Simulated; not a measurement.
# ZrN (P6_3/mmc): electronic heat capacity and spin susceptibility from the density of states

These are results of DFT PBE, scalar-relativistic, plane waves, PAW, not measurements.

Plane waves to 420 eV, a k mesh through Γ of 15×15×8 on the computed 4-atom cell and Gaussian smearing (0.10 eV); no spin polarisation.

Relaxed cell: P6_3/mmc, a = 3.193 Å, b = 3.193 Å, c = 5.495 Å, α = 90.00°, β = 90.00°, γ = 120.00°, 4 atoms in the primitive cell. This form isn't the usual stable structure of the compound.

The density of states at the Fermi level is 1.071 states/eV in the cell of 4 atoms (2 formula units; both spins, tetrahedra on a 23×23×12 mesh).

Question: What Sommerfeld coefficient and Pauli susceptibility does this give?

Answer: Per formula unit N(E_F) = 0.535 states/eV. γ = (π²/3) k_B² N(E_F) N_A = 2.357 mJ/(mol K²) per state/eV, so γ = 1.3 mJ/(mol K²), a mole of formula units. χ_P = μ_B² N(E_F) N_A = 3.23×10⁻⁵ emu/mol per state/eV gives 1.7×10⁻⁵ emu/mol. This is the bare band result: a measured γ of the same phase is as a rule larger by a factor 1 + λ from phonons and spin fluctuations, the spin part of χ is larger by the Stoner factor, and a measured χ also holds orbital and core terms. N(E_F) at one energy is sensitive to the mesh where the density of states has sharp peaks.

Timing: a run of the PBE single point behind this (4 atoms in its input) took 45 s of wall time on one thread of Arm Neoverse V1. Launch command: `dft run input.yaml --threads 1 --pin off --max-ram 2560MiB --backend cpu --events-out ev --progress --plain --runs-dir out`. The host was shared, and the program was a development build.
